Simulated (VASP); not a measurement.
**CuPd (Skaergaardite) in VASP: convergence with ENCUT**

Input of the first run (ENCUT 200 eV); the others differ in this setting and in those tied to it:

INCAR

```
ALGO = Normal ; EDIFF = 1E-7
ENCUT = 200 ; GGA = PE
ISIF = 2 ; ISMEAR = 1
LASPH = True ; LCHARG = False
LREAL = False ; LWAVE = False
NELM = 80 ; PREC = Accurate
SIGMA = 0.1
```

File KPOINTS:

```
k-points
0
Gamma
  7 7 7
```

Contents of POSCAR:

```
CuPd
1.0
    2.9880000000      0.0000000000      0.0000000000
    0.0000000000      2.9880000000      0.0000000000
    0.0000000000      0.0000000000      2.9880000000
Pd Cu
1 1
Direct
    0.4973040000      0.5022060000      0.5009120000
    0.0035630000      0.0001170000      0.0009780000
```

Potentials or basis: VASP PAW PBE potentials, release 64 (Pd, Cu).

The run is started by

```sh
$ cat potpaw_PBE.64/Pd/POTCAR potpaw_PBE.64/Cu/POTCAR > POTCAR
$ mpirun -np 1 vasp_std > vasp.out
```

The cell isn't the ideal one: atoms moved at random, drawn with an rms of 0.02 Å.

Hardware: 1 thread of Intel(R) Xeon(R) 6975P-C (Granite Rapids), with other jobs on the host.

```
 ENCUT  energy less the tightest run, at zero smearing (meV/atom)  largest force (eV/Å)  SCF cycles  CPU time (s)  peak memory (GiB)
200 eV                                                     980.14                 0.087          14           5.2               0.12
250 eV                                                      57.94                 0.136          16           8.3               0.13
300 eV                                                      -1.78                 0.140          16            14               0.14
350 eV                                                      -2.73                 0.140          15            16               0.15
400 eV                                                      -0.09                 0.139          15            17               0.16
450 eV                                                       0.64                 0.140          16            22               0.18
500 eV                                                       0.26                 0.140          15            23               0.19
600 eV                                                       0.00                 0.140          15            20               0.21
800 eV                                                       0.00                 0.140          15            46               0.27
```

Against the tightest run, the energy stays within 1 meV/atom from 400 eV on; the largest force stays within 0.005 eV/Å from 250 eV on. The tightest run that finished is the yardstick and may itself not be fully converged.
